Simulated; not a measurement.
A series in volume scale on MgPd

Results calculated with an electronic-structure code, not measured. Periodic Kohn-Sham DFT of a crystal at fixed atoms, scaled to volume_scale times the given cell; pressure positive in compression, energy less spherical unpolarised free atoms, largest_vzz the field gradient of largest size among the nuclei.

The cell before it is scaled or strained (space group Pm-3m, No. 221):
```
MgPd
1.0
      3.1600     0.0000     0.0000
      0.0000     3.1600     0.0000
      0.0000     0.0000     3.1600
Mg Pd
1 1
Direct
  0.00000 0.00000 0.00000
  0.50000 0.50000 0.50000
```

Settings of every row: method all-electron LAPW; functional PBEsol; relativity scalar; k mesh 12x12x12; filling fermi-dirac; smearing width 0.03 eV; basis error target 1 meV/atom; nucleus gaussian.

Atom start moment: 0 on all atoms.

```
row  volume scale  V (Å³/atom)  energy less free atoms (eV/atom)  pressure (GPa)
  1          0.94       14.831                                 ?               ?
  2          0.96       15.146                           -3.7788           2.559
  3          0.98       15.462                           -3.7816           0.258
  4          0.99       15.619                           -3.7813          -0.798
  5             1       15.777                             -3.78          -1.797
  6          1.01       15.935                           -3.7778           -2.74
  7          1.02       16.093                           -3.7746          -3.631
  8          1.04       16.408                           -3.7658          -5.267
  9          1.06       16.724                            -3.754          -6.726
```

Question: what energy less free atoms and pressure should row 1 give?

Worked fit of energy less free atoms. Take u = (V_r/V)^(2/3) − 1 with V_r = 15.856 Å³ an atom, which is twice the finite (Eulerian) strain; such expansions in the strain, on which the Birch-Murnaghan equation of state is built, carry the rest volume and the bulk modulus. The shown rows have u = 0.03101, 0.01692, 0.01009, 0.00334, -0.00331, -0.00984, -0.02256, -0.03491. Least squares give energy less free atoms = −3.77901 − 0.3401 × u + 10.995 × u² + 6.1 × u³ eV/atom; a parabola predicts inner rows, each left out in turn, worse (root mean square 6.1e-05 against 2.8e-05 eV/atom). All shown rows lie on it to the printed digit. Its lowest point lies at u = 0.0153, or V = 15.5 Å³ an atom, and the curvature there gives the bulk modulus at fixed shape and fractions, B = (4/9)(1 + u)² E″(u)/V = 107 GPa. The withheld row has u = 0.04556, so the fit gives −3.77901 − 0.3401 × (0.04556) + 10.995 × (0.04556)² + 6.1 × (0.04556)³ = -3.7711 eV/atom.

The calculation gave -3.7713 eV/atom. The fit lies 0.0002 eV/atom (0.72 % of the column's range) above it; its largest miss of a shown row is 0.0000 eV/atom. This row lies beyond the range of the fit.

Worked fit of pressure. Take u = (V_r/V)^(2/3) − 1 with V_r = 15.856 Å³ an atom, which is twice the finite (Eulerian) strain; such expansions in the strain, on which the Birch-Murnaghan equation of state is built, carry the rest volume and the bulk modulus. The shown rows have u = 0.03101, 0.01692, 0.01009, 0.00334, -0.00331, -0.00984, -0.02256, -0.03491. Least squares give pressure = −2.2749 + 142.455 × u + 430.5 × u² GPa; a straight line predicts inner rows, each left out in turn, worse (root mean square 0.14 against 0.0038 GPa). The rows lie off it by 0.002, -0.001, -0.004, -0.003, 0.002, 0.004, 0.003, -0.003. The pressure vanishes at u = 0.0153, or V = 15.5 Å³ an atom, and there the bulk modulus at fixed shape and fractions is B = −V dP/dV = (2/3)(1 + u) dP/du = 105 GPa. The withheld row has u = 0.04556, so the fit gives −2.2749 + 142.455 × (0.04556) + 430.5 × (0.04556)² = 5.109 GPa.

The calculation gave 5.135 GPa. The fit lies 0.026 GPa (0.22 % of the column's range) below it; its largest miss of a shown row is 0.004 GPa. This row lies beyond the range of the fit.

Cost: 8 timed runs behind this (inputs of 2 atoms) took 10 to 13 s of wall time each (median 11 s), on one thread of Arm Neoverse V2. Launch command: `dft run input.yaml --threads 1 --pin off --max-ram 3072MiB --backend cpu --events-out ev --progress --plain --runs-dir out`. The hosts were shared with other jobs. The program was a development build.
